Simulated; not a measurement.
## V$_{2}$H: predicting SCF behaviour

System: V$_{2}$H, the coordinates of a database entry, unrelaxed (space group C2/m); the cell holds 3 atoms. Forces or pressure are large there, so the entry is far from the computed equilibrium and may be faulty or of a sample under other conditions. Source: COD entry 2300580; it may be a high-temperature, high-pressure or metastable form.

```
V H
1.0
     2.23000   -1.50000    0.00000
     2.23000    1.50000    0.00000
    -0.42747    0.00000    4.43947
V H
2 1
Direct
  0.75000 0.75000 0.75000
  0.25000 0.25000 0.25000
  0.50000 0.50000 0.00000
```

Numbers behind element symbols give the atom's place in this list.

Method: DFT, PBE, PAW, plane waves, scalar-relativistic (development build ahead of 0.2.0).

| Setting | Value |
| --- | --- |
| Plane-wave cutoff | 420 eV |
| k-point mesh | 9×9×5 (Γ-centred) |
| Occupations | Gaussian smearing, 0.05 eV |
| Spin | collinear, starting moments V1 2.00, V2 2.00 μB |

Site moments are integrals over atomic spheres and don't add up to the total.

The starting density is a sum of atomic densities. β is the mixing step of the charge; the magnetisation has a step of its own, which the program sets unless it is named.

Only one magnetic start was run, with no search, so the state need not be the lowest.

Default run: converged in 19 iterations, non-magnetic, no gap on the k-mesh. The search for lower states is off, and runs that name a mixer don't switch to direct minimisation.

(1) What happens with direct minimisation (limit 150 iterations)?

(2) What happens with cold smearing, width 0.05 eV (limit 80 iterations)?

(3) Change to Broyden, β 0.5, preconditioner Resta (limit 80 iterations). Does it converge, and to what?

(4) What happens with Fermi–Dirac width 0.003 eV, no switch to direct minimisation (limit 80 iterations)?

(5) Outcome with 1 band beyond the filled ones (limit 80 iterations)?

(6) Rank these settings by the iterations they needed, fewest first.
A. direct minimisation
B. default SCF settings
C. MSR1 mixing, preconditioner none

Results:

(1) Converged in 14 iterations: the same free energy.

(2) Converged in 20 iterations: free energy shifted by +0.7 meV/atom, zero-width estimate unchanged, forces change by up to 0.006 eV/Å.

(3) Converged in 20 iterations: the same free energy, Resta's filter was dropped, as the levels read as a metal's, so the mixing went unfiltered.

(4) Converged in 34 iterations: free energy shifted by +0.7 meV/atom, zero-width estimate shifted by +0.1 meV/atom, forces change by up to 0.010 eV/Å.

(5) Input refused. inconsistent input (scf.n_extra_bands): n_bands = 15 cannot host the net starting moment |Σ_I m_I| = 4.0000 μB: with N_el = 27 the majority spin channel must hold (N_el + |M|)/2 = 15.5000 electrons at no more than one per band — at least 16 bands (15 bands cap the reachable moment at 2·n_bands − N_el = 3.0000 μB) [...]

(6) A (14), C (18), B (19).

Timing: 6 of the runs behind this (inputs of 3 atoms) took 6.2 to 17 s of wall time each (median 7.8 s), on 2 threads of Arm Neoverse V2. Launch command: `dft run input.yaml --threads 2 --pin off --max-ram 5120MiB --backend cpu --events-out ev --progress --plain --runs-dir out`. The machines were shared, so the times are rough.
